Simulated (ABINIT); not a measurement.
HfN in ABINIT: the effect of strain

Crystal: HfN.

```
CELL_PARAMETERS angstrom
0.00000 2.25600 2.25600
2.25600 0.00000 2.25600
2.25600 2.25600 0.00000
ATOMIC_POSITIONS crystal
Hf 0.00000 0.00000 0.00000
N 0.50000 0.50000 0.50000
```

The cell isn't the ideal one: uniaxial strain of 0 %.

Alike in all runs:

| Property | Result |
| --- | --- |
| Program | ABINIT 10.8.3 (patched build) |
| Task | single point |
| Functional | PBEsol |
| Potentials or basis | JTH PAW PBE v2.0 |
| Cutoff | 707 eV |
| k mesh | 10 × 10 × 10 |
| Occupations | fermi-dirac, width 0.05 eV |
| Spin | no spin polarisation |
| Fine-grid cutoff | 1306.15 eV |

**Question.** One run gave: pressure -0.3 GPa. Which strain did it use?
A. uniaxial 1 per cent
B. uniaxial minus 1 per cent
C. uniaxial 2 per cent
D. uniaxial 0 per cent
E. uniaxial minus 2 per cent

**Answer.** B.

| strain | pressure (GPa) |
| --- | --- |
| uniaxial 0 per cent | -3.3 |
| uniaxial minus 2 per cent | 2.9 |
| uniaxial minus 1 per cent | -0.3 |
| uniaxial 1 per cent | -5.9 |
| uniaxial 2 per cent | -8.3 |

Caveats: the PAW data sets were made with another functional, which shifts forces and pressure a little.

Runs at the PBE level aren't shown here.

Cost: 5 timed runs behind this (PBEsol single point; inputs of 2 atoms) took 48 to 87 s of wall time each (median 74 s), on one thread of AMD EPYC 7R43 (Zen 3). Launch command: `abinit run.abi > log 2>&1`. The hosts were shared with other jobs, which can slow a run.
